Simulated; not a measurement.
## What is wrong with this input? (Zr3O)

Someone meant to compute Zr3O with PBE, plane waves and PAW and wrote this input. Its settings were carried over from an input for a code that works in rydberg.

```yaml
crystal:
  lattice:
    - [5.6172009101, 0.0, 0.0]
    - [-2.8086004551, 4.8646386863, 0.0]
    - [0.0, 0.0, 5.185]
  atoms:
    - { symbol: Zr, position: [0.3333, 0.0, 0.0] }
    - { symbol: Zr, position: [0.3333, 0.3333, 0.5] }
    - { symbol: Zr, position: [0.0, 0.3333, 0.0] }
    - { symbol: Zr, position: [0.6667, 0.0, 0.5] }
    - { symbol: Zr, position: [0.6667, 0.6667, 0.0] }
    - { symbol: Zr, position: [0.0, 0.6667, 0.5] }
    - { symbol: O, position: [0.3333333333, 0.6666666667, 0.25] }
    - { symbol: O, position: [0.6666666667, 0.3333333333, 0.75] }
basis:
  ecutwfc: 50
kpoints:
  mp_grid: { grid: [6, 6, 8] }
hamiltonian:
  xc: pbe
scf:
  occupations: { method: gaussian, width: 0.1 }
  max_iter: 57
output:
  forces: true
  stress: true
  eigenvalues: true
```

Command:

```bash
dft run input.yaml --threads 2 --pin off --max-ram 5120MiB --backend cpu --events-out ev --progress --plain --runs-dir out
```

The program printed (HF is the Harris–Foulkes energy, dr2 the density residual in eV):

```text
Warning: basis.ecutwfc = 50 eV is below the records' recommended 420 eV, and the density's cutoff is lower with it unless basis.ecutrho_ratio is high enough to keep the records' density cutoff: compare with a run at a higher cutoff
Pseudopotential: Zr, paw, valence charge 12, recommended cutoff 420 eV (normal)
Pseudopotential: O, paw, valence charge 6, recommended cutoff 420 eV (normal)
Crystal: 8 atoms, lattice volume = 141.684 Å³
Basis set: ecut = 50 eV, 107 PW (Γ), exchange–correlation on 30×30×24 points (8 copies of the dense FFT grid, shifted against one another)
Bands: 51, of which v1, the nominal top of the filled ones, is band 42 counted from 1 (41 counted from 0)
Symmetry: 12 space group operations
Space group: P6322 (ITA 182), of the structure as read, at distance tolerance 5.2e-5 Å
k-points: 35 of 288 (time reversal used)
Initial density: superposition of atomic densities, corrected by the library's trained network
SCF iter   1: HF=-25492.441629 eV  Δρ=6.38e-1  dr2=5.47e2
SCF iter   2: HF=-25301.536657 eV  Δρ=4.25e-1  dr2=2.52e2
SCF iter   3: HF=-25119.698975 eV  Δρ=5.19e-2  dr2=5.23e0
SCF iter   4: HF=-25116.984084 eV  Δρ=1.38e-2  dr2=2.32e-1
   ...
SCF iter  10: HF=-25116.863617 eV  Δρ=2.38e-5  dr2=9.22e-7
SCF iter  11: HF=-25116.863617 eV  Δρ=1.19e-5  dr2=2.33e-7
SCF iter  12: F=-25116.863617 eV  HF=-25116.863617 eV  Δρ=2.02e-6  dr2=6.72e-9
SCF 1 converged in 12 iterations: F = -25116.863617 eV  dr2 = 6.72e-9
SCF converged after 12 iterations
Free energy (F): -25116.863617 eV
E sigma→0 (E₀):  -25116.852504 eV
Entropy (-TS):   -0.022226 eV (-2.778 meV/atom)
Fermi energy:    22.246260 eV
--- Forces (eV/Å), atoms counted from 1 ---
  atom   1  Zr     1.99653917     0.00000000     0.00000000
  atom   2  Zr     0.99826958     1.72905364     0.00000000
  atom   3  Zr    -0.99826958     1.72905364    -0.00000000
  atom   4  Zr    -1.99653917    -0.00000000    -0.00000000
  atom   5  Zr    -0.99826958    -1.72905364     0.00000000
  atom   6  Zr     0.99826958    -1.72905364     0.00000000
  atom   7  O     -0.00000000     0.00000000    -0.00000000
  atom   8  O      0.00000000     0.00000000     0.00000000
--- Stress (GPa, compression-positive) ---
    -1260.555417       0.000000      -0.000000
        0.000000   -1260.555417      -0.000000
        0.000000      -0.000000   -1258.587664
  P = ⅓ Tr σ = -1259.8995 GPa (-12598.995 kbar)
```

**Question.** The run converged, but its numbers aren't those of the intended crystal and state. Why?

**Answer.** The fault is a cutoff meant in rydberg typed as eV. A bare number is read in eV; 1 Ry is 13.606 eV. The cure is a cutoff in eV, here the recommended one.

Fix (which also takes the iteration limit of the reference run):

```diff
 basis:
-  ecutwfc: 50
+  ecutwfc: 420
 scf:
-  max_iter: 57
```

The mended run converges, with no gap, a pressure of 1.87 GPa. The faulty run's energy lay 141 eV per atom higher.

The mended run took 25 s on 2 threads of Intel(R) Xeon(R) Processor @ 2.50GHz (Skylake/Cascade Lake) (shared host), peak memory 0.52 GiB.